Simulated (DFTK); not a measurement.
## SnS2 (Berndtite-2T) under changes of volume

One of the cells (22.432 Å³/atom); the others are scaled copies at fixed shape and fractional positions:

```
Sn S
1.0
     3.63900    0.00000    0.00000
    -1.81950    3.15147    0.00000
     0.00000    0.00000    5.86800
Sn S
1 2
Direct
  0.00000 0.00000 0.00000
  0.66667 0.33333 0.75000
  0.33333 0.66667 0.25000
```

| Item | Value |
| --- | --- |
| Program | DFTK 0.8.2 |
| Functional | PBEsol |
| Potentials or basis | dojo.nc.sr.pbesol.v0_4_1.standard.upf (PBEsol) |
| Cutoff | 980 eV |
| k mesh | 8 × 8 × 5 |
| Occupations | fermi-dirac, width 0.05 eV |
| Spin | no spin polarisation |

```tsv
volume (Å³/atom)	energy over the lowest point (meV/atom)	pressure (GPa)	gap on the mesh (eV)	largest force (eV/Å)
21.086	38.68	7.7	1.48	0.824
21.535	?	?	?	?
21.983	8.39	3.3	1.39	0.349
22.432	1.76	1.5	1.35	0.140
22.880	0.00	-0.2	1.31	0.053
23.329	2.60	-1.7	1.27	0.230
23.778	9.08	-3.0	1.23	0.393
```

Q: What does the run at 21.535 Å³/atom give?

A: Energy over the lowest point 20.48 meV/atom; pressure 5.4 GPa; gap on the mesh 1.44 eV; largest force 0.576 eV/Å.

Worked out: A Birch-Murnaghan fit of order 3 (a polynomial in V^(-2/3)) to the other rows has its minimum at 22.83 Å³/atom with B0 = V·E''(V) = 80 GPa and B' = 4.8 at fixed shape and positions, which overstates the stiffness. It gives 20.46 meV/atom at 21.535 Å³/atom, against the run's 20.48, and -dE/dV = 5.4 GPa, against 5.4. A straight line through the other rows of the gap, of slope -2.07 eV per unit of ln V, gives 1.43 eV, against the run's 1.44.

Energies are extrapolated to zero smearing.

Caveats: spin-orbit coupling is left out, which moves the levels of the heavy elements; an odd mesh through Γ misses points on the zone boundary, where band edges often lie; this functional lacks dispersion, which binds the layers, so the pressure and a relaxed spacing across them are unreliable.

Time and hardware: 7 timed runs behind this (PBEsol single point; inputs of 3 atoms) took 80 s to 1.8 min of wall time each (median 99 s), on one thread of AMD EPYC 7R43 (Zen 3). Launch command: `julia --threads=1 run.jl`. The hosts were shared with other jobs.
